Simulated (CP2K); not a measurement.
V under changes of volume

One of the cells (13.891 Å³/atom); the others are scaled copies at fixed shape and fractional positions:

```
V
1.0
     2.62293    0.00000    0.00000
    -0.87431    2.47292    0.00000
    -0.87431   -1.23646    2.14161
V
1
Direct
  0.00000 0.00000 0.00000
```

| Quantity | Value |
| --- | --- |
| Program | CP2K 2026.2 |
| Functional | PBEsol |
| Potentials or basis | POTENTIAL_UZH V GTH-PBE-q13; TZVP-MOLOPT-PBE-GTH basis |
| Density cutoff | 6123 eV |
| k mesh | 12 × 12 × 12 |
| Occupations | fermi-dirac, width 0.05 eV |
| Spin | collinear spin, ferromagnetic start |
| Starting moments | [2.0] μB |

```csv
volume (Å³/atom),energy over the lowest point (meV/atom),pressure (GPa)
13.058,0.00,-0.6
13.336,?,?
13.613,15.45,-7.9
13.891,32.00,-11.1
14.169,53.77,-13.9
14.447,80.33,-16.5
14.725,111.21,-18.9
```

Question: What does the run at 13.336 Å³/atom give?

Answer: Energy over the lowest point 4.61 meV/atom; pressure -4.4 GPa.

Worked out: A Birch-Murnaghan fit of order 3 (a polynomial in V^(-2/3)) to the other rows has its minimum at 13.01 Å³/atom, just outside them, with B0 = V·E''(V) = 187 GPa and B' = 3.2. It gives 4.62 meV/atom at 13.336 Å³/atom, against the run's 4.61, and -dE/dV = -4.5 GPa, against -4.4.

Energies are extrapolated to zero smearing.

Caveats: the potentials were made for another functional, which shifts forces and pressure; the basis of atomic orbitals isn't converged, which shifts pressures, moduli and gaps.

Timing: 7 timed runs behind this (PBEsol single point) took 2.3 to 4.4 min of wall time each (median 2.5 min), on one thread of Arm Neoverse V2. Launch command: `OMP_NUM_THREADS=1 cp2k.psmp -i v_eos.inp -o v_eos.out`. The hosts were shared with other jobs, which can slow a run.
